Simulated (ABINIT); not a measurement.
Crystal: CsI.

```xyz
2
Lattice="4.5667 0.0000 0.0000 0.0000 4.5667 0.0000 0.0000 0.0000 4.5667" Properties=species:S:1:pos:R:3 pbc="T T T"
Cs    0.0000    0.0000    0.0000
I     2.2833    2.2833    2.2833
```

Base run:

- Program: ABINIT 10.8.3 (patched build)
- Functional: PBEsol
- Potentials or basis: JTH PAW PBE v2.0
- Cutoff: 544 eV
- k mesh: 8 × 8 × 8
- Occupations: fermi-dirac, width 0.05 eV
- Spin: no spin polarisation

Its results: band gap on the k mesh 3.70 eV, indirect (least direct gap 3.79 eV); pressure -0.5 GPa.

The run is repeated on the same cell with these changes: functional from PBEsol to PBE. What comes out?

Band gap on the k mesh 3.88 eV, indirect (least direct gap 3.96 eV); pressure 0.7 GPa.

PBE binds less tightly than PBEsol, so the same cell stands under more pressure.

Caveats: spin-orbit coupling is left out, which moves the levels of the heavy elements; the PAW data sets were made with another functional, which shifts forces and pressure a little (some runs).

A k mesh can miss the band edges.

Wall times with 2 atoms in the input: PBE single point, 23 s; PBEsol single point, 26 s. They ran on one thread of Arm Neoverse V2. Launch command: `abinit run.abi > log 2>&1`. Each time covers all that its run computed. The hosts were shared with other jobs, which can slow a run.
